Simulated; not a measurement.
**Ga2AsP under changes of volume**

One of the cells (21.461 Å³/atom); the others are scaled copies at fixed shape and fractional positions:

```
CELL_PARAMETERS angstrom
1.96511 1.13456 6.41726
-1.96511 1.13456 6.41726
0.00000 -2.26911 6.41726
ATOMIC_POSITIONS crystal
As 0.87507 0.87507 0.87507
Ga 0.49751 0.49751 0.49751
Ga 0.00244 0.00244 0.00244
P 0.37498 0.37498 0.37498
```

The cell comes from a database or a generator and needn't be the stable form of this composition.

```yaml
Program: an electronic-structure code
Functional: r2SCAN
Potentials_or_basis: all-electron LAPW, scalar-relativistic
Cutoff: 299 eV (chosen from the basis error)
Basis_error_allowed: 0.002 eV/atom
k_mesh: 8 × 8 × 8
Occupations: fermi-dirac, width 0.05 eV
Spin: no spin polarisation
```

```csv
volume (Å³/atom),energy over the lowest point (meV/atom),pressure (GPa),gap on the mesh (eV),largest force (eV/Å)
20.174,22.04,5.7,1.60,0.070
20.603,9.54,3.6,1.63,0.051
21.032,2.36,1.8,1.57,0.034
21.461,0.00,0.1,1.46,0.017
21.890,?,?,?,?
22.320,7.70,-2.8,1.19,0.019
22.749,16.91,-4.0,1.04,0.027
```

Q: What does the run at 21.890 Å³/atom give?

A: Energy over the lowest point 1.94 meV/atom; pressure -1.5 GPa; gap on the mesh 1.33 eV; largest force 0.015 eV/Å.

Worked out: A Birch-Murnaghan fit of order 3 (a polynomial in V^(-2/3)) to the other rows has its minimum at 21.48 Å³/atom with B0 = V·E''(V) = 80 GPa and B' = 4.5 at fixed shape and positions, which overstates the stiffness. It gives 1.92 meV/atom at 21.890 Å³/atom, against the run's 1.94, and -dE/dV = -1.5 GPa, against -1.5. A parabola through the other rows of the gap, of slope -6.85 eV per unit of ln V there, gives 1.36 eV, against the run's 1.33.

Energies are extrapolated to zero smearing.

A mesh can miss the band edges. Spin-orbit coupling on As, Ga is left out.

Cost: 7 timed runs behind this (r2SCAN single point; inputs of 4 atoms) needed 63 to 78 s of wall time each (median 71 s), on 2 threads of Arm Neoverse V2. Launch command: `dft run input.yaml --threads 2 --pin off --max-ram 6144MiB --backend cpu --events-out ev --progress --plain --runs-dir out`. The hosts were shared, and the program was a development build.
